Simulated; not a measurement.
ScCu (Pm-3m), DFT, PBEsol, PAW with the program's default frozen-core files, scalar-relativistic.

Command: `dft run input.yaml --threads 1 --pin off --max-ram 3072MiB --backend cpu --events-out ev --progress --plain --runs-dir out`

```yaml
crystal:
  lattice:
    - [3.256, 0.0, 0.0]
    - [0.0, 3.256, 0.0]
    - [0.0, 0.0, 3.256]
  atoms:
    - { symbol: Sc, position: [0.5, 0.5, 0.5], spin: 0.185 }
    - { symbol: Cu, position: [0.0, 0.0, 0.0], spin: 0.185 }
magnetization:
  spin_polarized: true
  initial_magnetization: 0.37
  spin_locking: { lock_magnetization: hard }
kpoints:
  mp_grid: { grid: [12, 12, 12] }
scf:
  occupations: { method: fixed }
  max_iter: 50
  lower_state_search: "off"
hamiltonian:
  xc: pbesol
  pseudopotentials: { kind: paw }
output:
  forces: true
  stress: true
  eigenvalues: true
```

Problem. How does this run end?

Solution. The input was rejected before any iteration. Fixed occupations need whole electron counts in each spin channel, which a fractional held moment doesn't give.
```
Error: inconsistent input (scf.occupations.method, magnetization.initial_magnetization): a σ = 0 step fill (method: fixed, or a smearing width below the step floor) with lock_magnetization: hard fills the spin channels independently at N_up = (N_el + M)/2 = 15.185 and N_down = (N_el − M)/2 = 14.815 (N_el = 30, M = 0.37) — both must be integers for a σ = 0 step fill; set magnetization.initial_magnetization to an even integer, or use a smearing method with a finite width, such as fermi_dirac
```

The run behind this (2 atoms in its input) lasted 0.17 s of wall time on one thread of Arm Neoverse V1, with a peak memory of 0.079 GiB. The host was shared with other jobs. The program was a development build.
